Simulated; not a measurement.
## Does relaxation matter for the field gradients of SiO2 with vanadium replacing Si?

Start: a supercell of SiO2 (quartz type, P3_221) built from a refined structure from the COD, with all atoms left at the host's positions.

```
V Si O
1.0
     7.37454    4.25769    0.00000
    -7.37454    4.25769    0.00000
     0.00000    0.00000   10.81680
V Si O
1 17 36
Cartesian
  -5.0652 4.2577 3.6056
  -5.0652 4.2577 9.0140
  -0.1488 4.2577 3.6056
  -0.1488 4.2577 9.0140
  4.7675 4.2577 3.6056
  4.7675 4.2577 9.0140
  -1.1547 2.0000 1.8028
  -1.1547 2.0000 7.2112
  -3.6129 6.2577 1.8028
  -3.6129 6.2577 7.2112
  1.3035 6.2577 1.8028
  1.3035 6.2577 7.2112
  1.3035 2.2577 0.0000
  1.3035 2.2577 5.4084
  -1.1547 6.5154 0.0000
  -1.1547 6.5154 5.4084
  -3.6129 2.2577 0.0000
  -3.6129 2.2577 5.4084
  1.3754 1.1393 4.2487
  1.3754 1.1393 9.6571
  -1.0828 5.3970 4.2487
  -1.0828 5.3970 9.6571
  3.8335 5.3970 4.2487
  3.8335 5.3970 9.6571
  -4.1325 4.8791 2.4459
  -4.1325 4.8791 7.8543
  0.7839 4.8791 2.4459
  0.7839 4.8791 7.8543
  5.7002 4.8791 2.4459
  5.7002 4.8791 7.8543
  2.7571 2.4970 0.6431
  2.7571 2.4970 6.0515
  0.2990 6.7547 0.6431
  0.2990 6.7547 6.0515
  -2.1592 2.4970 0.6431
  -2.1592 2.4970 6.0515
  0.2990 1.7607 1.1597
  0.2990 1.7607 6.5681
  -2.1592 6.0184 1.1597
  -2.1592 6.0184 6.5681
  2.7571 6.0184 1.1597
  2.7571 6.0184 6.5681
  -1.0828 3.1184 2.9625
  -1.0828 3.1184 8.3709
  3.8335 3.1184 2.9625
  3.8335 3.1184 8.3709
  1.3754 7.3761 2.9625
  1.3754 7.3761 8.3709
  0.7839 3.6362 4.7653
  0.7839 3.6362 10.1737
  5.7002 3.6362 4.7653
  5.7002 3.6362 10.1737
  -4.1325 3.6362 4.7653
  -4.1325 3.6362 10.1737
```

Atoms are numbered from 1 in the order listed; like atoms form one site, named after its first atom.

Level of theory: DFT, PBE, plane waves and PAW, scalar-relativistic, collinear spin, 420 eV cutoff, Γ-centred 3×3×2 k-points, Fermi–Dirac smearing 0.01 eV. Start moments as typed (μB): 1 on each V, none on the rest.

The largest force at the start is 7.3 eV/Å. Relaxing the ions at fixed cell moves them by 0.290 Å at most (atom 47, O) and 0.098 Å rms.

```
site  atom  moved (Å)                         first shell before                          first shell after  V_zz before (10²¹ V/m²)  η before
   V     1      0.101                              4 O at 1.61 Å                         4 O at 1.77–1.78 Å                     9.81      0.41
 Si2     2      0.009                              4 O at 1.61 Å                         4 O at 1.62–1.63 Å                     0.78      0.63
 Si3     3      0.029                              4 O at 1.61 Å                         4 O at 1.62–1.63 Å                     0.79      0.61
 Si4     4      0.037                              4 O at 1.61 Å                         4 O at 1.62–1.63 Å                     0.78      0.64
 Si6     6      0.004                              4 O at 1.61 Å                         4 O at 1.62–1.63 Å                     0.78      0.63
 Si9     9      0.059                              4 O at 1.61 Å                         4 O at 1.62–1.63 Å                     0.61      0.72
Si10    10      0.029                              4 O at 1.61 Å                         4 O at 1.62–1.63 Å                     0.78      0.63
Si11    11      0.112                              4 O at 1.61 Å                         4 O at 1.62–1.64 Å                     0.92      0.26
Si12    12      0.035                              4 O at 1.61 Å                         4 O at 1.62–1.63 Å                     0.78      0.65
 O19    19      0.290  1 V at 1.61 Å, 1 Si at 1.61 Å, angle 144°  1 Si at 1.64 Å, 1 V at 1.77 Å, angle 133°                     5.31      0.50
 O25    25      0.158  1 Si at 1.61 Å, 1 V at 1.61 Å, angle 144°  1 Si at 1.62 Å, 1 V at 1.78 Å, angle 137°                     5.50      0.63
 O27    27      0.187                 2 Si at 1.61 Å, angle 144°                 2 Si at 1.63 Å, angle 135°                     9.09      0.19
```

Problem. How do the gradients change?

Solution. 

```json
{"site": "V", "atom": "1", "V_zz after": "-8.77", "η after": "0.27", "change of V_zz": "–"}
{"site": "Si2", "atom": "2", "V_zz after": "0.80", "η after": "0.43", "change of V_zz": "+0.02"}
{"site": "Si3", "atom": "3", "V_zz after": "-0.88", "η after": "0.55", "change of V_zz": "–"}
{"site": "Si4", "atom": "4", "V_zz after": "-0.55", "η after": "0.87", "change of V_zz": "–"}
{"site": "Si6", "atom": "6", "V_zz after": "-0.55", "η after": "0.79", "change of V_zz": "–"}
{"site": "Si9", "atom": "9", "V_zz after": "-0.57", "η after": "0.37", "change of V_zz": "–"}
{"site": "Si10", "atom": "10", "V_zz after": "0.69", "η after": "0.91", "change of V_zz": "-0.09"}
{"site": "Si11", "atom": "11", "V_zz after": "-0.99", "η after": "0.45", "change of V_zz": "–"}
{"site": "Si12", "atom": "12", "V_zz after": "-0.51", "η after": "0.95", "change of V_zz": "–"}
{"site": "O19", "atom": "19", "V_zz after": "5.55", "η after": "0.30", "change of V_zz": "+0.24"}
{"site": "O25", "atom": "25", "V_zz after": "5.95", "η after": "0.55", "change of V_zz": "+0.45"}
{"site": "O27", "atom": "27", "V_zz after": "8.99", "η after": "0.29", "change of V_zz": "-0.10"}
```

The largest change of V_zz along a kept axis is on O25, from 5.50 to 5.95. The whole tensor moves most on V, by 6.10 along its most changed direction. In per cent, |V_zz| changes by -1 to +8 on O (all sites that start above 2, bar those whose gradient vanishes or changes sign or whose main axis turns by over 40°). Where |V_zz| stays above 0.1 and the axes keep their order, η moves most on Si10, from 0.63 to 0.91. On V, Si11, Si3, Si4, Si6, Si12, Si9 the largest principal value lies along another axis in the second run, so the two V_zz can't be compared directly. The table leaves out 18 of the 30 sites, with |V_zz| up to 9.55; their tensors move by 0.98 at most along any direction. The statements above cover all sites. The electronic state changes along with the positions (a gap opens), so the changes aren't those of geometry alone. The host's own positions weren't relaxed first, so part of the change far from the defect can be the host's relaxation.

The defect repeats with the cell of 54 atoms, so it feels its images: sites between two images don't show the values beside a lone defect, and zeros or small values of η there can come from the images' arrangement. O and Si carry a gradient in the pure host already, so the values there aren't the defect's effect alone.
Before: The defect cell has no gap above 0.1 eV on its mesh, so the values can hang on the smearing and the k-mesh. The cell keeps the host's lattice, where the PBE pressure is 11 GPa. The neighbours have not yet relaxed around the defect (largest force 7.3 eV/Å), so the values at and beside it are those of a strained start, not of the defect in a real crystal.
After: The relaxation keeps the site symmetry 2 of the start, so the impurity can move only along its axis; a start off the site could end lower. With a gap of 0.2 eV on this mesh, small gradients can still move by 0.1 × 10²¹ V/m² or more as the k-mesh gets denser.

Timing: of two timed runs behind this (inputs of 54 atoms), the shorter needed 3.5 min of wall time and the longer 11 min, on 4 threads of Arm Neoverse V2. Launch command: `dft run input.yaml --threads 4 --pin off --max-ram 10240MiB --backend cpu --events-out ev --progress --plain --runs-dir out`. The machines were shared, so the times are rough. The program was a development build.
